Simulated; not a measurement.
Computed with an electronic-structure code (plane waves, PAW, 420 eV cutoff): PBE, scalar-relativistic, no spin polarisation, 6×6×10 k-mesh, Gaussian smearing of 0.05 eV. The datasets are the program's generated set soft_2.

A compound XRh3B2 has these computed properties.

- Space group: P6/mmm (No. 191)
- Conventional cell: a = 5.491 Å, b = 5.491 Å, c = 3.174 Å, α = 90.00°, β = 90.00°, γ = 120.00°
- Volume: 13.81 Å³/atom
- Band gap: zero (metallic)
- Density of states at the Fermi level: 0.52 states/(eV·atom)
- Bader charges: X 1.44; B -0.14; Rh -0.39 e
- f electrons (orthogonalised atomic orbitals): X 0.30
- Formation energy from the elements (0 K, uncorrected): -0.67 eV/atom
- Bulk modulus (Birch–Murnaghan): 197 GPa
- Pressure derivative B0′: 4.5

Sites: X on 1a, B on 2c, Rh on 3g.

**Question.** Which element is X?
A. La
B. Ce
C. Cs
D. Ba

**Answer.** A. X is La, so the compound is LaRh3B2.

The chain of runs began from a cell as deposited in COD, expanded in volume.

Spin–orbit coupling, which matters for such heavy elements, is left out.

Wall times with 6 atoms in the input, where recorded: PBE fixed-volume relaxation (7 runs), 6.6 to 8 s each; PBE single point, 20 s. They ran on 4 threads of Arm Neoverse V2. Each time covers all that its run computed. The hosts were shared with other jobs. The program was a development build.
